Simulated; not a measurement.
# LaPO4: a single-point run

The task is a single point on LaPO4 that gives the gradients at the nuclei.

Computed with an electronic-structure code (DFT, PBE, plane-wave PAW, default files, scalar-relativistic, unless a step's input says otherwise).

## (1) Starting point

The structure is monoclinic, space group P2_1/c (No. 14). The conventional cell has a = 6.505 Å, b = 7.078 Å, c = 8.283 Å, α = 90.00°, β = 126.49°, γ = 90.00°. La (site symmetry 1) has 9 O at 2.48 to 2.79 Å as nearest neighbours. Around P (site symmetry 1) lie 4 O at 1.53 to 1.55 Å. Around O (site symmetry 1) lie 1 P at 1.54 Å. Around O (site symmetry 1) lie 1 P at 1.55 Å. O (site symmetry 1) has 1 P at 1.53 Å as nearest neighbours.

Coordinates:

```
La P O
1.0
     6.50496    0.00000    0.00000
     0.00000    7.07797    0.00000
    -4.92596    0.00000    6.65890
La P O
4 4 16
Direct
  0.81836 0.34045 0.21772
  0.18164 0.84045 0.28228
  0.18164 0.65955 0.78228
  0.81836 0.15955 0.71772
  0.30787 0.33653 0.19545
  0.69213 0.83653 0.30455
  0.69213 0.66347 0.80455
  0.30787 0.16347 0.69545
  0.32907 0.39270 0.02644
  0.67093 0.89270 0.47356
  0.67093 0.60730 0.97356
  0.32907 0.10730 0.52644
  0.11751 0.16942 0.11954
  0.88249 0.66942 0.38046
  0.88249 0.83058 0.88046
  0.11751 0.33058 0.61954
  0.58131 0.21473 0.87131
  0.41869 0.71473 0.62869
  0.41869 0.78527 0.12869
  0.58131 0.28527 0.37131
  0.19602 0.00717 0.75046
  0.80398 0.50717 0.74954
  0.80398 0.99283 0.24954
  0.19602 0.49283 0.25046
```

## (2) Input and run

The input, input.yaml:

```yaml
crystal:
  lattice:
    - [6.5049612133, 0.0, 0.0]
    - [0.0, 7.07797003, 0.0]
    - [-4.9259611445, 0.0, 6.6589024289]
  atoms:
    - { symbol: La, position: [0.81835578, 0.34045451, 0.21771531] }
    - { symbol: La, position: [0.18164422, 0.84045451, 0.28228469] }
    - { symbol: La, position: [0.18164422, 0.65954549, 0.78228469] }
    - { symbol: La, position: [0.81835578, 0.15954549, 0.71771531] }
    - { symbol: P, position: [0.30786995, 0.33652697, 0.19545183] }
    - { symbol: P, position: [0.69213005, 0.83652697, 0.30454817] }
    - { symbol: P, position: [0.69213005, 0.66347303, 0.80454817] }
    - { symbol: P, position: [0.30786995, 0.16347303, 0.69545183] }
    - { symbol: O, position: [0.32906668, 0.39269731, 0.02643712] }
    - { symbol: O, position: [0.67093332, 0.89269731, 0.47356288] }
    - { symbol: O, position: [0.67093332, 0.60730269, 0.97356288] }
    - { symbol: O, position: [0.32906668, 0.10730269, 0.52643712] }
    - { symbol: O, position: [0.11751086, 0.1694167, 0.11953795] }
    - { symbol: O, position: [0.88248914, 0.6694167, 0.38046205] }
    - { symbol: O, position: [0.88248914, 0.8305833, 0.88046205] }
    - { symbol: O, position: [0.11751086, 0.3305833, 0.61953795] }
    - { symbol: O, position: [0.58130796, 0.21472704, 0.87130754] }
    - { symbol: O, position: [0.41869204, 0.71472704, 0.62869246] }
    - { symbol: O, position: [0.41869204, 0.78527296, 0.12869246] }
    - { symbol: O, position: [0.58130796, 0.28527296, 0.37130754] }
    - { symbol: O, position: [0.1960213, 0.0071683, 0.75045617] }
    - { symbol: O, position: [0.8039787, 0.5071683, 0.74954383] }
    - { symbol: O, position: [0.8039787, 0.9928317, 0.24954383] }
    - { symbol: O, position: [0.1960213, 0.4928317, 0.25045617] }
kpoints:
  mp_grid: { grid: [5, 4, 4] }
scf:
  occupations: { method: fermi_dirac, width: 0.02 }
  max_iter: 50
hamiltonian:
  xc: pbe
  pseudopotentials: { kind: paw }
output:
  forces: true
  stress: true
  populations: true
  efg:
    quadrupole_moments_barn: { La: 0.206, O: -0.02558 }
    contact_densities: true
magnetization:
  spin_polarized: true
  initial_magnetization: 7
```

Started as:

```bash
$ dft run input.yaml --threads 1 --pin off --max-ram 3072MiB --backend cpu --events-out ev --progress --plain --runs-dir out
```

What happens when this is run?

The run converged and reported no error, with warnings (gradients without spin orbit, seeded moment not kept). Its log warns: «the starting moments were not kept: the SCF closed with an absolute magnetisation of 7.5e-6 μB, where they sum to 7 μB in size (24 sites) ...»

In the input, magnetization.spin_polarized is true; magnetization.initial_magnetization is 7. The risk: unrealistic starting moment. The run ends with a total moment of 0.00 μB. It still converged here, which does not make the setting sound.

The test: delete magnetization.spin_polarized and magnetization.initial_magnetization (the default then holds).

Cost: of two timed runs behind this (inputs of 24 atoms), the shorter took 1.9 min of wall time and the longer 6.6 min, on one thread (processor not recorded). The program was a development build.
